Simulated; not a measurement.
**ZnNi (P4/mmm) under several functionals**

Plane-wave DFT with scalar-relativistic PAW potentials. The same structure was relaxed (cell and atoms, symmetry kept) in separate runs at each level. No spin polarisation.

| level | cutoff (eV) | k mesh | V (Å³/atom) | a (Å) | c (Å) | B0 (GPa) |
| --- | --- | --- | --- | --- | --- | --- |
| LDA | 420 | 16×16×14 | 11.047 | 2.635 | 3.183 | – |
| PBEsol | 420 | 16×16×14 | 11.468 | 2.669 | 3.221 | – |
| r2SCAN | 500 | 16×16×14 | 11.560 | 2.693 | 3.189 | 170 |
| PBE+D3(BJ) | 420 | 16×16×14 | 11.573 | 2.676 | 3.233 | – |

Q: Where does PBE (420 eV, k mesh 16×16×14) fall?

A: V (Å³/atom) 12.073, a (Å) 2.713, c (Å) 3.280. Its volume is the largest of the set. The usual order of volumes, LDA < PBEsol < PBE, holds here (11.047, 11.468, 12.073 Å³/atom). As a rule LDA overbinds; PBEsol, built on the gradient expansion of slowly varying densities, lies between LDA and PBE; PBE's stronger gradient term for exchange weakens bonds. Adding D3 to PBE changes the volume by -4.1 %; the term is attractive, so it pulls cells in. In metals the pairwise form ignores screening by the conduction electrons and often pulls in too far. r2SCAN lies 4.2 % under PBE in volume.

Run times: 9 of the runs behind this (inputs of 2 atoms) needed 35 s to 3.3 min of wall time each (median 50 s), on 1 to 2 threads of Arm Neoverse N1 or Arm Neoverse V2 (where recorded). Some hosts were shared with other jobs. The program was a development build.
